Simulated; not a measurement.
LiBeSb (started from an entry of an open crystallographic database), relaxed with r2SCAN: the symmetry is P6_3mc (No. 186, hexagonal); a = 4.163 Å, c = 6.769 Å in the conventional setting, 16.93 Å³ an atom. Li is surrounded by 3 Be at 2.60 Å and 6 Sb at 2.88–3.00 Å; Be is surrounded by 4 Sb at 2.53–2.60 Å and 3 Li at 2.60 Å; Sb is surrounded by 4 Be at 2.53–2.60 Å and 6 Li at 2.88–3.00 Å. The primitive cell holds 6 atoms in 101.58 Å³. Calculated for a static, non-magnetic cell.

Computed values: PBE gives a gap of 0.87 eV and PBE0 (25 % exact exchange) 1.96 eV; one over PBE's mean ε∞ is 0.076. HSE06 (6×6×2) gives a least gap of 1.33 eV and a least direct gap of 1.77 eV.

**What is the density?** The cell holds 2 Li, 2 Be, 2 Sb: M = 2×6.940 + 2×9.012 + 2×121.760 = 275.42 u in V = 101.58 Å³. ρ = 1.66054 × M/V = 1.66054 × 275.42/101.58 = 4.502 g/cm³, for the static r2SCAN lattice.

**Taking the gap as linear in the share of unscreened exchange, estimate the gap of the hybrid whose share is 1/ε∞.** The slope is (1.96 − 0.87)/0.25 = 4.36 eV per unit share, so E_g ≈ 0.87 + 4.36 × 0.076 = 1.20 eV. The run with that share gives 1.19 eV (6×6×2 mesh), -0.01 eV from the straight line.

**At what wavelength does absorption set in by HSE06, excitons left aside?** λ = 1239.84 eV nm/E: 932 nm for the least gap, where it needs phonons and is weak, and 700 nm for direct transitions. The direct edge lies in the visible range.

Spin-orbit coupling is left out, which matters wherever the heavy atoms make up the band edges.

The meshes of the hybrids are coarse, so their gaps aren't converged to the digits shown.

Run times: 8 timed runs behind this (inputs of 6 atoms) took 7.6 s to 3.5 min of wall time each (median 32 s), on 2 threads of AMD EPYC 7R13 (Zen 3), plus one NVIDIA H100 GPU for 3 of the runs. Of these: PBE band structure, 11 s on 2 threads; PBE relaxation, 12 s on 2 threads; HSE06 single point, 41 s on one NVIDIA H100 GPU, with 2 threads; PBE0 single point, 47 s on one NVIDIA H100 GPU, with 2 threads. This isn't a like-for-like benchmark. The hosts were shared, so the times are rough. The program was a development build.
